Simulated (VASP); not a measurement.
The system is TlBiTe2.

```
CELL_PARAMETERS angstrom
2.26333 1.30673 7.70588
-2.26333 1.30673 7.70588
0.00000 -2.61347 7.70588
ATOMIC_POSITIONS crystal
Bi 0.50000 0.50000 0.50000
Tl 0.00000 0.00000 0.00000
Te 0.25000 0.25000 0.25000
Te 0.75000 0.75000 0.75000
```

Base run:

- Program: VASP 6.6.1
- Functional: PBE
- Potentials or basis: VASP PAW PBE potentials, release 64 (Bi_d, Tl_d, Te)
- Cutoff: 520 eV
- k mesh: 7 × 7 × 7
- Occupations: fermi-dirac, width 0.05 eV
- Spin: no spin polarisation

Its results: band gap on the k mesh 0.32 eV, direct; pressure 0.7 GPa; largest force 0.824 eV/Å.

Task: The run is repeated on the same cell with these changes: functional from PBE to PBEsol; further incar settings from ALGO = Fast; EDIFF = 1e-07; NBANDS = 28 to ALGO = Fast; EDIFF = 1e-06; NBANDS = 28. What comes out?

Result: Band gap on the k mesh 0.27 eV, direct; pressure -1.8 GPa; largest force 0.796 eV/Å.

Caveats: spin-orbit coupling is left out, which as a rule narrows the gap of such compounds by several tenths of an eV; an odd mesh through Γ misses points on the zone boundary, where band edges often lie; the cell's inner coordinates are idealised or old, which leaves forces on the atoms; the PAW data sets were made with another functional, which shifts forces and pressure a little (some runs).

Wall-clock times with 4 atoms in the input: PBEsol single point, 5.9 min; PBE single point, 7.1 min. They ran on one MPI rank of AMD EPYC 9R45 (Zen 5). Launch command: `mpirun -np 1 vasp_std > vasp.out`. Each time covers all that its run computed. The hosts were shared with other jobs, which can slow a run.
